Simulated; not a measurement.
# SrZn2Ge2: what changed settings do

All trials start from this input:

```yaml
crystal:
  lattice:
    - [-2.1949245787, 2.1949245787, 5.2624946394]
    - [2.1949245787, -2.1949245787, 5.2624946394]
    - [2.1949245787, 2.1949245787, -5.2624946394]
  atoms:
    - { symbol: Sr, position: [0.0, 0.0, 0.0] }
    - { symbol: Zn, position: [0.25, 0.75, 0.5] }
    - { symbol: Zn, position: [0.75, 0.25, 0.5] }
    - { symbol: Ge, position: [0.62041473, 0.62041473, 0.0] }
    - { symbol: Ge, position: [0.37958527, 0.37958527, 0.0] }
basis:
  ecutwfc: 420
kpoints:
  mp_grid: { grid: [6, 6, 6] }
hamiltonian:
  xc: pbe
scf:
  occupations: { method: gaussian, width: 0.1 }
output:
  forces: true
  stress: true
  eigenvalues: true
```

Command:

```bash
dft run input.yaml --threads 1 --pin off --max-ram 1331MiB --backend cpu --events-out ev --progress --plain --runs-dir out
```

The run converges in 8 SCF iterations on 30 irreducible k-points: pressure 1.96 GPa, largest force 0.036 eV/Å, no gap.

The inputs are trials, many of them unsound on purpose. Their numbers show the effect of the settings and aren't properties of the material. Each trial's input is given as a difference from the reference's; energies are extrapolated to zero smearing where there is one, and pressure is positive in compression.

Trial 1:

```diff
-basis:
-  ecutwfc: 420
+basis: {}
 kpoints:
-  mp_grid: { grid: [6, 6, 6] }
+  mp_grid: { grid: [6, 1, 6] }
 scf:
-  occupations: { method: gaussian, width: 0.1 }
+  occupations: { method: tetrahedron }
+  convergence: { dr2_threshold: "1e-6 eV" }
```

The run converges in 8 SCF iterations on 13 irreducible k-points: energy 167 meV per atom below the reference, pressure 0.10 GPa, largest force 0.494 eV/Å, no gap. It warns that the printed bands weren't solved further after the SCF; that the SCF threshold is loose for the forces; that the SCF threshold is loose for the stress; that the mesh lowers the symmetry; that forces and stress under tetrahedra may miss the energy's slope.

Trial 2:

```diff
 crystal:
   atoms:
-    - { symbol: Zn, position: [0.75, 0.25, 0.5] }
+    - { symbol: Zn, position: [0.75, 0.25, 0.5], spin: 0.1 }
 kpoints:
-  mp_grid: { grid: [6, 6, 6] }
+  mp_grid: { grid: [2, 2, 2], shift: [0.5, 0.5, 0] }
 scf:
+  lower_state_search: "off"
+  eigensolver: { kind: davidson, full_accuracy: true }
+  max_iter: 77
 output:
+  populations: true
+magnetization:
+  spin_polarized: true
```

The run converges in 12 SCF iterations on 3 irreducible k-points: energy 221 meV per atom below the reference, pressure 1.17 GPa, largest force 0.221 eV/Å, gap on the sampled k-points 1.73 eV (the reference is a metal, so it comes from the sampling or the changed settings), cell moment 0.00 μB. It warns that the starting moments were lost; that the mesh lowers the symmetry.

Trial 3 (volume scaled):

```diff
 crystal:
   lattice:
-    - [-2.1949245787, 2.1949245787, 5.2624946394]
-    - [2.1949245787, -2.1949245787, 5.2624946394]
-    - [2.1949245787, 2.1949245787, -5.2624946394]
+    - [-2.2238084776, 2.2238084776, 5.3317459315]
+    - [2.2238084776, -2.2238084776, 5.3317459315]
+    - [2.2238084776, 2.2238084776, -5.3317459315]
 basis:
-  ecutwfc: 420
+  ecutwfc: 290
 scf:
+  convergence: { dr2_threshold: "1e-9 eV" }
```

The run converges in 10 SCF iterations on 30 irreducible k-points: energy 158 meV per atom above the reference, pressure 0.24 GPa, largest force 0.051 eV/Å, no gap. It warns that the cutoff lies under the recommended one, 420 eV for these potentials; that the SCF threshold is loose for the stress.

Trial 4:

```diff
 kpoints:
-  mp_grid: { grid: [6, 6, 6] }
+  mp_grid: { grid: [5, 5, 1] }
 scf:
-  occupations: { method: gaussian, width: 0.1 }
+  occupations: { method: mp }
+  max_iter: 93
 output:
-  forces: true
+  forces: false
```

The program refuses the input:

```text
Error: YAML parse error: error: line 19 column 26: unknown occupation method `mp` (expected fermi_dirac | gaussian | methfessel_paxton | cold | fixed | tetrahedron | tetrahedron_uncorrected | explicit)
```

Next try, with these keys changed back:

```diff
 scf:
-  occupations: { method: mp }
+  occupations: { method: gaussian, width: 0.1 }
```

The run converges in 8 SCF iterations on 9 irreducible k-points: energy 160 meV per atom below the reference, pressure 0.25 GPa, no gap. It warns that the mesh lowers the symmetry.

Trial 5:

```diff
 crystal:
   lattice:
-    - [-2.1949245787, 2.1949245787, 5.2624946394]
-    - [2.1949245787, -2.1949245787, 5.2624946394]
-    - [2.1949245787, 2.1949245787, -5.2624946394]
+    - [-2.2657769975, 2.2657769975, 5.4323685739]
+    - [2.2657769975, -2.2657769975, 5.4323685739]
+    - [2.2657769975, 2.2657769975, -5.4323685739]
   atoms:
-    - { symbol: Ge, position: [0.62041473, 0.62041473, 0.0] }
+    - { symbol: Ge, position: [0.62041473, 0.62041473, 0.0], spin: 2.0 }
 basis:
-  ecutwfc: 420
+  ecutwfc: 200
 kpoints:
-  mp_grid: { grid: [6, 6, 6] }
+  mp_grid: { kspacing: 1.2 }
 hamiltonian:
-  xc: pbe
+  xc: blyp
 scf:
-  occupations: { method: gaussian, width: 0.1 }
+  occupations: { method: cold, width: 0.031 }
+  lower_state_search: "off"
+  max_iter: 5
 output:
+  populations: true
+magnetization:
+  spin_polarized: true
+relax:
+  adjacent_minimum: "off"
+  f_tol: 0.005
+  max_steps: 5
```

It warns that the cutoff lies under the recommended one, 420 eV for these potentials; that the SCF threshold is loose for the stress. The run stops unconverged after 5 SCF iterations:

```text
Error: did not converge after 5 iterations: onsite_residual = 7.42e-1 (threshold 6.25e-7), under the density mixer `msr1`, which `scf.mixing.algorithm: auto` chose by the deck's other keys (type `scf.mixing.algorithm: msr1` to keep it); raise `scf.max_iter`, which need not help a stalled SCF …
```

Next try, with these keys changed back:

```diff
 scf:
-  max_iter: 5
+  max_iter: 82
```

The relaxation ends after 2 steps and 18 SCF iterations, 0.00 meV per atom in free energy under its start, at 22.31 Å³/atom: pressure 3.96 GPa (unreliable at so low a cutoff), largest force 0.004 eV/Å (unreliable too), no gap, cell moment 0.26 μB. It warns that the cutoff lies under the recommended one, 420 eV for these potentials; that the SCF threshold is loose for the stress. Forces of BLYP on these PAW sets can be off by 10 %.

Trial 6:

```diff
 basis:
-  ecutwfc: 420
+  ecutwfc: 590
 kpoints:
-  mp_grid: { grid: [6, 6, 6] }
+  mp_grid: { grid: [2, 2, 2] }
 hamiltonian:
-  xc: pbe
+  xc: rpbe
+  hubbard: { sites: [{ species: Zn, l: d, u_eff: 2.4 }] }
```

The run converges in 11 SCF iterations on 4 irreducible k-points: pressure 5.49 GPa, largest force 0.139 eV/Å, no gap. It warns that the count of filled bands differs between k-points. Under a U the state reached may not be the lowest. Forces of RPBE on these PAW sets can be off by 10 %.

Trial 7:

```diff
 basis:
-  ecutwfc: 420
+  ecutwfc: 310
```

The run converges in 8 SCF iterations on 30 irreducible k-points: energy 60.1 meV per atom above the reference, pressure 2.25 GPa, largest force 0.078 eV/Å, no gap. It warns that the cutoff lies under the recommended one, 420 eV for these potentials.

Trial 8:

```diff
 kpoints:
-  mp_grid: { grid: [6, 6, 6] }
+  mp_grid: { kspacing: 0.57 }
 scf:
-  occupations: { method: gaussian, width: 0.1 }
+  occupations: { method: gaussian, width: "0.02 Ry" }
```

The run converges in 8 SCF iterations on 13 irreducible k-points: energy 12.5 meV per atom above the reference, pressure 1.99 GPa, largest force 0.048 eV/Å, no gap.

Timing: 10 of the runs behind this (inputs of 5 atoms; 1 unconverged or failed) lasted 3.7 to 21 s of wall time each (median 9.3 s), on one thread (processor not recorded). For example: BLYP relaxation, 8.4 s; RPBE+U single point, 10 s; PBE single point (7 runs), 6.2 to 21 s each. The times give a sense of scale, and aren't a controlled comparison. The program was a development build.
